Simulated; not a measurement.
Runs of the program on MnSe. Symmetry: F-43m, No. 216, cubic system. Conventional cell: a = 5.820 Å, b = 5.820 Å, c = 5.820 Å, α = 90.00°, β = 90.00°, γ = 90.00°. Se (site symmetry -43m) has 4 Mn at 2.52 Å as nearest neighbours. Mn (site symmetry -43m) has 4 Se at 2.52 Å as nearest neighbours.

| task | level | potentials or basis | spin | U | cell | cutoff (eV) | smearing | driver | hubbard projectors | double counting | points for each segment of the path | other keys | gap on the mesh (eV) | pressure (GPa) | moment (μB) |
| --- | --- | --- | --- | --- | --- | --- | --- | --- | --- | --- | --- | --- | --- | --- | --- |
| projected density of states | PBE+U | built-in PAW small core | collinear, random start | Mn d U = 6 eV | as given | 420 | tetrahedron | chain | all-electron-ortho-atomic | fll (the default) | - | scf.mixing.algorithm = msr1; scf.mixing.beta = 0.7; … | 0.97 | (a) | 5.00 |
| band structure | RPBE+U | JTH PAW | collinear, ferromagnetic start | Mn d U = 8 eV | as given | 1290 | gaussian 0.01 eV | chain | all-electron-atomic | fll (the default) | 14 | - | 0.95 | 13.6 | 5.00 |
| single point | PBE+D4+U | built-in PAW | collinear, ferromagnetic start | Mn d U = 4.5 eV | volume scaled by 0.92 | 420 | fermi-dirac 0.05 eV | - | all-electron-atomic | fll (the default) | - | - | 0.57 | 12.9 | 5.00 |
| density of states | PBE+D4+U | built-in PAW | collinear, ferromagnetic start | Mn d U = 3 eV | as given | 420 | cold 0.05 eV | chain | all-electron-atomic | amf | - | - | (b) | -0.1 | 4.87 |
| single point | PBE+D4+U | built-in PAW | collinear, ferromagnetic start | Mn d U = 4.5 eV | volume scaled by 0.92 | 420 | fermi-dirac 0.05 eV | calculator | all-electron-atomic | fll (the default) | - | - | 0.57 | 12.9 | 5.00 |

Alike in all rows: k mesh 8 × 8 × 8.

Question: Estimate the missing entries.

Answer: (a) 7.7; (b) none.

Caveats: the magnetic or orbital state may not be the lowest; a cell with one magnetic atom can't hold antiferromagnetic order, which such compounds often take; with tetrahedron occupations forces and stress needn't match the slope of the energy (some runs); the potentials were made for another functional, which shifts forces and pressure (some runs); pairwise dispersion overbinds metals, which lowers pressure and volume (some runs).

A k mesh can miss the band edges, and the runs leave out spin-orbit coupling on Se.

The runs don't all hold the same shells in valence.

Cost: 5 timed runs behind this (inputs of 2 atoms) took 4 to 62 s of wall time each (median 8 s), on 2 threads of Arm Neoverse V2. Of these: PBE+D4+U single point (2 runs), 4 to 4.9 s each; RPBE+U band structure, 28 s. This isn't a like-for-like benchmark. The hosts were shared, so the times are rough. The program was a development build.
